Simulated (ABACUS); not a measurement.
**InAs under changes of volume**

One of the cells (28.529 Å³/atom); the others are scaled copies at fixed shape and fractional positions:

```
CELL_PARAMETERS angstrom
4.31140 0.00000 0.00000
-2.15570 3.73378 0.00000
0.00000 0.00000 7.08879
ATOMIC_POSITIONS crystal
In 0.33333 0.66667 0.00059
In 0.66667 0.33333 0.50059
As 0.33333 0.66667 0.37491
As 0.66667 0.33333 0.87491
```

Measurements of this composition are mostly on another form, of space group No. 216.

* Program: ABACUS 3.10.1
* Functional: PBE
* Potentials or basis: PseudoDojo NC SR 0.4.1 PBE standard
* Cutoff: 1143 eV
* Density cutoff: 4572 eV
* Basis: plane waves
* k mesh: 7 × 7 × 4
* Occupations: fermi-dirac, width 0.05 eV
* Spin: no spin polarisation

```tsv
volume (Å³/atom)	energy over the lowest point (meV/atom)	pressure (GPa)	largest force (eV/Å)
26.817	49.03	6.1	0.026
27.387	29.98	4.6	0.022
27.958	16.04	3.2	0.018
28.529	6.71	2.0	0.013
29.099	1.51	0.9	0.006
29.670	0.00	-0.1	0.001
30.240	?	?	?
```

Question: What does the run at 30.240 Å³/atom give?

Answer: Energy over the lowest point 1.79 meV/atom; pressure -0.9 GPa; largest force 0.003 eV/Å.

Worked out: A Birch-Murnaghan fit of order 3 (a polynomial in V^(-2/3)) to the other rows has its minimum at 29.63 Å³/atom with B0 = V·E''(V) = 49 GPa and B' = 4.7 at fixed shape and positions, which overstates the stiffness. It gives 1.80 meV/atom at 30.240 Å³/atom, against the run's 1.79, and -dE/dV = -0.9 GPa, against -0.9.

Energies are extrapolated to zero smearing.

Time and hardware: 7 timed runs behind this (PBE equation of state; inputs of 4 atoms) took 17 to 20 s of wall time each (median 17 s), on 4 MPI ranks of AMD EPYC 9R45 (Zen 5). Launch command: `OMP_NUM_THREADS=1 mpirun -np 4 abacus > log`. The hosts were shared with other jobs.
